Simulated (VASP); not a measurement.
Set up this calculation in VASP 6.6.1, as the native input.

* Task: single point
* Functional: PBEsol
* Potentials or basis: VASP PAW PBE potentials, release 64 (Al, As)
* Cutoff: 520 eV
* k mesh: 9 × 9 × 4
* Occupations: gaussian, width 0.02 eV
* Spin: no spin polarisation
* Dipole correction: no
* Further INCAR settings: ALGO = Fast; EDIFF = 1e-07; NBANDS = 16

The structure of AlAs lies in POSCAR:

```
AlAs
1.0
    3.8702350004      0.0147288101     -0.0660395019
   -1.9223619765      3.3590886674      0.0660523980
   -0.1085337825      0.0626864816      6.5718849755
Al As
2 2
Direct
    0.3277666401      0.6722333599     -0.0001446906
    0.6651164787      0.3348835213      0.4993652436
    0.3367680649      0.6632319351      0.3789616821
    0.6703488163      0.3296511837      0.8738177650
```

The cell comes from a database or a generator and needn't be the stable form of this composition.

The cell isn't the ideal one: strained and moved within a subgroup.

The input as run:

INCAR

```
ALGO = Fast
EDIFF = 1E-7
ENCUT = 520
GGA = PS
ISIF = 2
ISMEAR = 0
LASPH = T
LCHARG = F
LREAL = F
LWAVE = F
NBANDS = 16
NELM = 100
PREC = Accurate
SIGMA = 0.02
```

KPOINTS

```
k-points
0
Gamma
  9 9 4
```

Potentials or basis: VASP PAW PBE potentials, release 64 (Al, As).

Run with:

```bash
$ cat potpaw_PBE.64/Al/POTCAR potpaw_PBE.64/As/POTCAR > POTCAR
$ mpirun -np 1 vasp_std > vasp.out
```

It gave:

| Item | Value |
| --- | --- |
| Pressure | 6.2 GPa |
| Largest force | 1.138 eV/Å |
| Band gap on the k mesh | 1.56 eV, indirect (least direct gap 2.08 eV) |

Caveat: the PAW data sets were made with another functional, which shifts forces and pressure a little; an odd mesh through Γ misses points on the zone boundary, where band edges often lie.

Wall time 75 s on 1 thread of AMD EPYC 9R45 96-Core Processor (Zen 5), on a shared host, peak memory 0.25 GiB.
